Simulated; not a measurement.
CaF2:

```xyz
3
Lattice="3.7496 0.0000 0.0000 0.0000 3.7496 0.0000 0.0000 0.0000 3.0229" Properties=species:S:1:pos:R:3 pbc="T T T"
Ca    0.0000    0.0000    1.5114
F     1.8748    0.0000    0.0000
F     0.0000    1.8748    0.0000
```

The cell comes from a database or a generator and needn't be the stable form of this composition.

Base run:

* Program: an electronic-structure code
* Functional: r2SCAN
* Potentials or basis: all-electron LAPW, scalar-relativistic
* Cutoff: 232 eV
* Density cutoff: 927 eV
* Basis error allowed: 0.002 eV/atom
* k mesh: 7 × 7 × 9
* Occupations: fermi-dirac, width 0.05 eV
* Spin: no spin polarisation

Its results: band gap on the k mesh 5.87 eV, indirect (least direct gap 6.40 eV); pressure -3.4 GPa.

Task: After a change of settings the same cell gave: band gap on the k mesh 4.96 eV, indirect (least direct gap 5.51 eV); pressure -8.1 GPa. Which change was it?
A. functional from r2SCAN to PBEsol; basis error allowed from 0.002 eV/atom to 0.001 eV/atom
B. functional from r2SCAN to PBEsol
C. functional from r2SCAN to LDA

Result: C.

r2SCAN gives the wider gap, since meta-GGAs in the generalised Kohn-Sham scheme recover part of the derivative discontinuity.

Not every run made on this cell is shown here.

Wall time of the runs with 3 atoms in the input: PBEsol single point, 5.5 s; LDA band structure, 6.3 s; PBEsol band structure, 6.5 s; r2SCAN band structure, 8.3 s. They ran on 2 threads of Arm Neoverse V2. Each time covers all that its run computed. The hosts were shared, and the program was a development build.
